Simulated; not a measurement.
## How much do the gradients of K₂Sn₂O₃ depend on the method?

Cell: a Materials Project structure (computed, not necessarily an observed phase), taken as it stands.

Space group I2_13 (No. 199); a = 8.3569 Å.

```
site  Wyckoff  site symmetry       x       y       z
   K       8a            .3.  0.2403  0.7597  0.2597
  Sn       8a            .3.  0.0043  0.0043  0.0043
   O      12b            2..  0.7500  0.4820  0.5000
```

One atom of each set is listed; the run and its k-mesh use a cell of 14 atoms with edges of 7.24, 7.24, 7.24 Å.

First run. Computed with an electronic-structure code: DFT, PBE, plane waves and PAW, scalar-relativistic, 420 eV cutoff, Γ-centred 4×4×4 k-points, Fermi–Dirac smearing 0.02 eV.

| site | V_zz (10²¹ V/m²) | η |
| --- | --- | --- |
| K | 0.40 | 0.00 |
| Sn | -20.4 | 0.00 |
| O | 9.20 | 0.02 |

Second run. The same atoms and settings, except that the functional is LDA.

Q: Given the first result, estimate the second.

A: 

| site | V_zz | η | change of V_zz |
| --- | --- | --- | --- |
| K | 0.41 | 0.00 | +0.01 |
| Sn | -19.71 | 0.00 | +0.65 |
| O | 8.94 | 0.03 | -0.26 |

The largest change of V_zz is on Sn, from -20.4 to -19.71. In per cent, |V_zz| changes by -3 on Sn, -3 on O (all sites that start above 0.5).

Without spin–orbit coupling (the program notes it for Sn) the gradients can shift by some per cent, and by up to a factor of two, as the program warns.
For the first run: The largest force is 0.4 eV/Å, so the atoms aren't at the calculated equilibrium and relaxing them would move these values.
For the second run: The largest force is 0.3 eV/Å, so the atoms aren't at the calculated equilibrium and relaxing them would move these values.

Cost: two timed runs behind this (inputs of 14 atoms) took 25 s of wall time each, on one thread of Arm Neoverse V2. Launch command: `dft run input.yaml --threads 1 --pin off --max-ram 2560MiB --backend cpu --events-out ev --progress --plain --runs-dir out`. The hosts were shared, and the program was a development build.
